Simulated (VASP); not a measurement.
Runs of VASP 6.6.1 on AgI. Symmetry: Fm-3m, No. 225, cubic system. The conventional cell has a = 6.169 Å, b = 6.169 Å, c = 6.169 Å, α = 90.00°, β = 90.00°, γ = 90.00°. Ag (site symmetry m-3m) has 6 I at 3.08 Å as nearest neighbours. I (site symmetry m-3m) is surrounded by 6 Ag at 3.08 Å. Measurements of this composition are mostly on another form, of space group No. 229.

```tsv
task	cell	gap on the mesh (eV)	pressure (GPa)
electric field gradients	volume scaled by 0.9405, PAW files	0.54	(c)
electric field gradients	volume scaled by 1.06, PAW files	(a)	-6.4
single point	volume scaled by 0.98	0.64	(b)
single point	as given	0.69	-5.2
```

Alike in all rows: level LDA; potentials or basis VASP PAW LDA potentials, release 64 (Ag, I); no spin polarisation; k mesh 9 × 9 × 9; cutoff (eV) 520; smearing fermi-dirac 0.03 eV.

**Question.** Estimate the missing entries.

**Answer.** (a) 0.74; (b) -4.7; (c) -3.3.

Caveats: spin-orbit coupling is left out, which moves the levels of the heavy elements; an odd mesh through Γ misses points on the zone boundary, where band edges often lie.

A k mesh can miss the band edges, and the runs leave out spin-orbit coupling on Ag, I.

Time and hardware: 4 timed runs behind this (inputs of 2 atoms) took 14 to 22 s of wall time each, on one MPI rank of Intel Xeon 6975P-C (Granite Rapids). Launch command: `mpirun -np 1 vasp_std > vasp.out`. The hosts were shared, so the times are rough.
